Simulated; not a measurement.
One structure, 3 elements: NiBi, BiPd, BiPt

Plane-wave DFT with scalar-relativistic PAW potentials, cutoff 420 eV, Γ-centred meshes chosen by cell and gap, Gaussian smearing with energies taken to zero width. Every cell was relaxed (cell and atoms) in a run of its own, within the symmetry of its start. Functional: PBEsol.

All members share space group P6_3/mmc and the same sites; only the element on one set of sites changes (Ni, Pd, Pt). Members needn't be the stable form of their composition. Energies over the elements, where given, are against the elements' standard states in the same functional (H₂, N₂, O₂ and halogens uncorrected, Hg as a solid). The first member:

Space group P6_3/mmc (No. 194). a = 4.110 Å, b = 4.110 Å, c = 5.159 Å, α = 90.00°, β = 90.00°, γ = 120.00°
```
atom site symmetry x y z
  Ni    2a      -3m.  0.0000  0.0000  0.0000
  Bi    2c      -6m2  0.3333  0.6667  0.2500
```

```csv
compound,V (Å³/atom),a (Å),c (Å),energy over elements (eV/atom)
NiBi,18.87,4.110,5.159,-0.051
BiPt,22.61,4.362,5.488,-0.265
```

**Question.** Predict the member with Pd.

**Answer.** V (Å³/atom) 22.11, a (Å) 4.255, c (Å) 5.643, energy over elements (eV/atom) -0.326. Interpolating linearly in period between Ni and Pt would give 20.74 Å³/atom (6.2 % too small), with -0.158 eV/atom over the elements. Over the whole series the volume grows at each step down the group; all are metallic on the mesh; binding against the elements is strongest for Pd. Pt is hardly larger than Pd here (22.61 against 22.11 Å³/atom), as one expects from the lanthanide contraction and relativistic shrinking of 6s.

Spin-orbit coupling is left out, which matters for the bands of heavy elements. Spin polarisation was left out, and a magnetic state may lie lower. For Tl, Pb and Bi spin-orbit coupling shifts energies too.

Timing: 7 timed runs behind this needed 1.6 s to 2 min of wall time each (median 17 s), on 1 to 4 threads of various Arm Neoverse and Intel Xeon processors (where recorded). Launch command of the longest: `dft run input.yaml --threads 1 --pin off --max-ram 2560MiB --backend cpu --events-out ev --progress --plain --runs-dir out`. Some hosts were shared with other jobs. The program was a development build.
